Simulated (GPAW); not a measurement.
**CuPt: single point with PBEsol**

The system is CuPt.

```xyz
2
Lattice="1.3623 0.7865 4.2445 -1.3623 0.7865 4.2445 0.0000 -1.5730 4.2445" Properties=species:S:1:pos:R:3 pbc="T T T"
Pt    0.0000    0.0000    6.3667
Cu    0.0000    0.0000    0.0000
```

The cell comes from a database or a generator and needn't be the stable form of this composition.

* Program: GPAW 26.7.0
* Task: single point
* Functional: PBEsol
* Potentials or basis: PAW data sets generated in the run's folder for this functional
* Cutoff: 600 eV
* Basis: pw
* k mesh: 11 × 11 × 11
* Occupations: fermi-dirac, width 0.05 eV
* Spin: no spin polarisation

```
Pressure               : -3.1 GPa
Band gap on the k mesh : none (metal or under the smearing width)
```

Stress tensor (GPa, compression positive):
```
-3.42  0.00  0.00
 0.00 -3.42  0.00
 0.00  0.00 -2.38
```

Levels at points of the mesh, in eV from the Fermi level:
```
           k point  band 12  band 13  band 14  band 15  band 16  band 17
(0.00, 0.00, 0.00)    -1.63    -0.23    -0.23     0.01     6.04    15.89
```

It took 3.4 min on 1 thread of Arm Neoverse V1 (shared host), peak memory 0.24 GiB.

Caveat: with these Cu and Au data sets, volumes or pressures lay over 1.5 % or 2 GPa off other programs in two to four cells of ten; the program warned that so skewed a cell can give wrong results. The run has no spin-orbit coupling, so splittings on Pt are missing.
